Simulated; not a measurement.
**SiC with a defect (La on a C site): a single-point run**

The task is a single point on SiC with a defect (La on a C site) that gives the gradients at the nuclei.

Method: DFT, PBE, plane-wave PAW, default files, scalar-relativistic.

## Step 1: The structure to begin with

It takes space group P1 (No. 1, triclinic). Conventional cell: a = 6.152 Å, b = 8.138 Å, c = 10.096 Å, α = 90.00°, β = 90.00°, γ = 100.89°. Si (site symmetry 1) is surrounded by 3 C at 1.87 Å and 1 La at 1.94 Å. Si (site symmetry 1) has 4 C at 1.87 to 1.94 Å in its first shell of neighbours. Only part of the 48 independent sites is listed.

Structure file:

```cif
data_structure
_symmetry_space_group_name_H-M 'P 1'
_symmetry_Int_Tables_number 1
_cell_length_a 6.1520
_cell_length_b 9.2280
_cell_length_c 10.0960
_cell_angle_alpha 90.000
_cell_angle_beta 90.000
_cell_angle_gamma 120.000
_cell_volume 496.37
loop_
_atom_site_label
_atom_site_type_symbol
_atom_site_fract_x
_atom_site_fract_y
_atom_site_fract_z
_atom_site_occupancy
Si1 Si 0.16667 0.22222 0.00000 1
Si2 Si 0.16667 0.22222 0.50000 1
Si3 Si 0.16667 0.55556 0.00000 1
Si4 Si 0.16667 0.55556 0.50000 1
Si5 Si 0.16667 0.88889 0.00000 1
Si6 Si 0.16667 0.88889 0.50000 1
Si7 Si 0.66667 0.22222 0.00000 1
Si8 Si 0.66667 0.22222 0.50000 1
Si9 Si 0.66667 0.55556 0.00000 1
Si10 Si 0.66667 0.55556 0.50000 1
Si11 Si 0.66667 0.88889 0.00000 1
Si12 Si 0.66667 0.88889 0.50000 1
Si13 Si 0.33333 0.11111 0.25000 1
Si14 Si 0.33333 0.11111 0.75000 1
Si15 Si 0.33333 0.44444 0.25000 1
Si16 Si 0.33333 0.44444 0.75000 1
Si17 Si 0.33333 0.77778 0.25000 1
Si18 Si 0.33333 0.77778 0.75000 1
Si19 Si 0.83333 0.11111 0.25000 1
Si20 Si 0.83333 0.11111 0.75000 1
Si21 Si 0.83333 0.44444 0.25000 1
Si22 Si 0.83333 0.44444 0.75000 1
Si23 Si 0.83333 0.77778 0.25000 1
Si24 Si 0.83333 0.77778 0.75000 1
La1 La 0.16667 0.22222 0.19250 1
C1 C 0.16667 0.22222 0.69250 1
C2 C 0.16667 0.55556 0.19250 1
C3 C 0.16667 0.55556 0.69250 1
C4 C 0.16667 0.88889 0.19250 1
C5 C 0.16667 0.88889 0.69250 1
C6 C 0.66667 0.22222 0.19250 1
C7 C 0.66667 0.22222 0.69250 1
C8 C 0.66667 0.55556 0.19250 1
C9 C 0.66667 0.55556 0.69250 1
C10 C 0.66667 0.88889 0.19250 1
C11 C 0.66667 0.88889 0.69250 1
C12 C 0.33333 0.11111 0.44250 1
C13 C 0.33333 0.11111 0.94250 1
C14 C 0.33333 0.44444 0.44250 1
C15 C 0.33333 0.44444 0.94250 1
C16 C 0.33333 0.77778 0.44250 1
C17 C 0.33333 0.77778 0.94250 1
C18 C 0.83333 0.11111 0.44250 1
C19 C 0.83333 0.11111 0.94250 1
C20 C 0.83333 0.44444 0.44250 1
C21 C 0.83333 0.44444 0.94250 1
C22 C 0.83333 0.77778 0.44250 1
C23 C 0.83333 0.77778 0.94250 1
```

## Step 2: Running it

The input, input.yaml:

```yaml
crystal:
  lattice:
    - [6.152, 0.0, 0.0]
    - [-4.614, 7.991682426, 0.0]
    - [0.0, 0.0, 10.096]
  atoms:
    - { symbol: Si, position: [0.1666666666, 0.2222222222, 0.0] }
    - { symbol: Si, position: [0.1666666666, 0.2222222222, 0.5] }
    - { symbol: Si, position: [0.1666666666, 0.5555555556, 0.0] }
    - { symbol: Si, position: [0.1666666666, 0.5555555556, 0.5] }
    - { symbol: Si, position: [0.1666666666, 0.8888888889, 0.0] }
    - { symbol: Si, position: [0.1666666666, 0.8888888889, 0.5] }
    - { symbol: Si, position: [0.6666666666, 0.2222222222, 0.0] }
    - { symbol: Si, position: [0.6666666666, 0.2222222222, 0.5] }
    - { symbol: Si, position: [0.6666666666, 0.5555555556, 0.0] }
    - { symbol: Si, position: [0.6666666666, 0.5555555556, 0.5] }
    - { symbol: Si, position: [0.6666666666, 0.8888888889, 0.0] }
    - { symbol: Si, position: [0.6666666666, 0.8888888889, 0.5] }
    - { symbol: Si, position: [0.3333333334, 0.1111111111, 0.25] }
    - { symbol: Si, position: [0.3333333334, 0.1111111111, 0.75] }
    - { symbol: Si, position: [0.3333333334, 0.4444444444, 0.25] }
    - { symbol: Si, position: [0.3333333334, 0.4444444444, 0.75] }
    - { symbol: Si, position: [0.3333333334, 0.7777777778, 0.25] }
    - { symbol: Si, position: [0.3333333334, 0.7777777778, 0.75] }
    - { symbol: Si, position: [0.8333333334, 0.1111111111, 0.25] }
    - { symbol: Si, position: [0.8333333334, 0.1111111111, 0.75] }
    - { symbol: Si, position: [0.8333333334, 0.4444444444, 0.25] }
    - { symbol: Si, position: [0.8333333334, 0.4444444444, 0.75] }
    - { symbol: Si, position: [0.8333333334, 0.7777777778, 0.25] }
    - { symbol: Si, position: [0.8333333334, 0.7777777778, 0.75] }
    - { symbol: La, position: [0.1666666666, 0.2222222222, 0.1925], spin: 1.0 }
    - { symbol: C, position: [0.1666666666, 0.2222222222, 0.6925] }
    - { symbol: C, position: [0.1666666666, 0.5555555556, 0.1925] }
    - { symbol: C, position: [0.1666666666, 0.5555555556, 0.6925] }
    - { symbol: C, position: [0.1666666666, 0.8888888889, 0.1925] }
    - { symbol: C, position: [0.1666666666, 0.8888888889, 0.6925] }
    - { symbol: C, position: [0.6666666666, 0.2222222222, 0.1925] }
    - { symbol: C, position: [0.6666666666, 0.2222222222, 0.6925] }
    - { symbol: C, position: [0.6666666666, 0.5555555556, 0.1925] }
    - { symbol: C, position: [0.6666666666, 0.5555555556, 0.6925] }
    - { symbol: C, position: [0.6666666666, 0.8888888889, 0.1925] }
    - { symbol: C, position: [0.6666666666, 0.8888888889, 0.6925] }
    - { symbol: C, position: [0.3333333334, 0.1111111111, 0.4425] }
    - { symbol: C, position: [0.3333333334, 0.1111111111, 0.9425] }
    - { symbol: C, position: [0.3333333334, 0.4444444444, 0.4425] }
    - { symbol: C, position: [0.3333333334, 0.4444444444, 0.9425] }
    - { symbol: C, position: [0.3333333334, 0.7777777778, 0.4425] }
    - { symbol: C, position: [0.3333333334, 0.7777777778, 0.9425] }
    - { symbol: C, position: [0.8333333334, 0.1111111111, 0.4425] }
    - { symbol: C, position: [0.8333333334, 0.1111111111, 0.9425] }
    - { symbol: C, position: [0.8333333334, 0.4444444444, 0.4425] }
    - { symbol: C, position: [0.8333333334, 0.4444444444, 0.9425] }
    - { symbol: C, position: [0.8333333334, 0.7777777778, 0.4425] }
    - { symbol: C, position: [0.8333333334, 0.7777777778, 0.9425] }
magnetization:
  spin_polarized: true
kpoints:
  mp_grid: { grid: [4, 3, 2] }
scf:
  occupations: { method: fermi_dirac, width: 0.01 }
  max_iter: 100
hamiltonian:
  xc: pbe
  pseudopotentials: { kind: paw }
output:
  forces: true
  stress: true
  populations: true
  efg: { quadrupole_moments_barn: { La: 0.206 }, contact_densities: true }
basis:
  ecutwfc: "50 eV"
```

On the command line:

```
> dft run input.yaml --threads 4 --pin off --max-ram 8192MiB --backend cpu --events-out ev --progress --plain --runs-dir out
```

**Question.** How will this run end, and is anything wrong with its input?

This run ends as converged, with warnings (cutoff below recommended, gradients without spin orbit, net force over tolerance). It gives a pressure of 124 GPa and a largest force of 36.8 eV/Å, which is large; a structure far from rest gives such values too, whatever the setting.

The suspect setting: basis.ecutwfc is 50 eV. The cutoff lies far under what these potentials need. The potentials' recommended cutoff is 420 eV.

The test: delete basis.ecutwfc (the default then holds).

Time and hardware: of two timed runs behind this (inputs of 48 atoms), the shorter took 26 s of wall time and the longer 3.5 min, on 4 threads of Arm Neoverse V1. The hosts were shared with other jobs. The program was a development build.
